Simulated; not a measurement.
Stationary points along a deformation path in AlGaAs$_{2}$

Method: DFT LDA, scalar-relativistic, plane waves, PAW. Settings: plane waves to 420 eV, k-mesh 9×9×9 (Γ-centred), Gaussian smearing 0.05 eV. No spin polarisation. Energies are free energies at this smearing, counted from the undisturbed cell; pressure is positive in compression.

The starting cell (as given, not relaxed at this level; it stands at -2.0 GPa, and it needn't be the usual structure):

```
Al Ga As
1.0
     2.00566    1.15797    6.54588
    -2.00566    1.15797    6.54588
     0.00000   -2.31594    6.54588
Al Ga As
1 1 2
Direct
  0.99976 0.99976 0.99976
  0.50013 0.50013 0.50013
  0.12484 0.12484 0.12484
  0.62527 0.62527 0.62527
```

At fixed volume and fractional coordinates, lengths along (0.000, 0.000, 1.000) are scaled against those across it; ρ is that ratio over its starting value. V = 22.804 Å³/atom. Δσ is the stress along the axis less the mean stress across it (compression positive).

```
    ρ  ΔE (meV/atom)  Δσ (GPa) space group
0.850          210.9     29.35          R3m
0.920           51.8     13.55          R3m
1.000            0.0      0.04          R3m
1.100           56.7    -12.03          R3m
1.200          192.3    -20.44          R3m
```

**Question.** How does the stress give the slope of the energy, and where is the energy stationary?

**Answer.** Along the path d ln(length) is 2/3 d ln ρ on the axis and −1/3 d ln ρ across it, so dE/d ln ρ = −(2/3) V Δσ: the energy falls with ρ where Δσ is positive. Δσ vanishes or changes sign between ρ = 1.000 and 1.100, a minimum (near 1.00 by linear interpolation). Pairs of stationary points between two samples would go unseen, and could change a minimum read from distant neighbours into a maximum.

**Question.** Integrate that slope from ρ = 1 to 1.200 by the trapezoid rule.

**Answer.** With V/N in Å³ and 1 eV/Å³ = 160.2 GPa the slopes at ρ = 1.000, 1.100, 1.200 are -4, 1142, 1939 meV/atom per unit of ln ρ. The steps add 54.2 + 134.0 = 188.2 meV/atom, against 192.3 from the energies; the trapezoid rule misses the curvature of the slope within each step.

Forces appear on the atoms along this scan, and letting them relax would lower the energy and soften the response. The gap closes along the scan, which can put kinks into the curve.

Cost: 5 of the runs behind this (LDA single point; inputs of 4 atoms) needed 21 to 22 s of wall time each (median 21 s), on one thread (processor not recorded). Launch command: `dft run input.yaml --threads 1 --pin off --max-ram 1228MiB --backend cpu --events-out ev --progress --plain --runs-dir out`. The program was a development build.
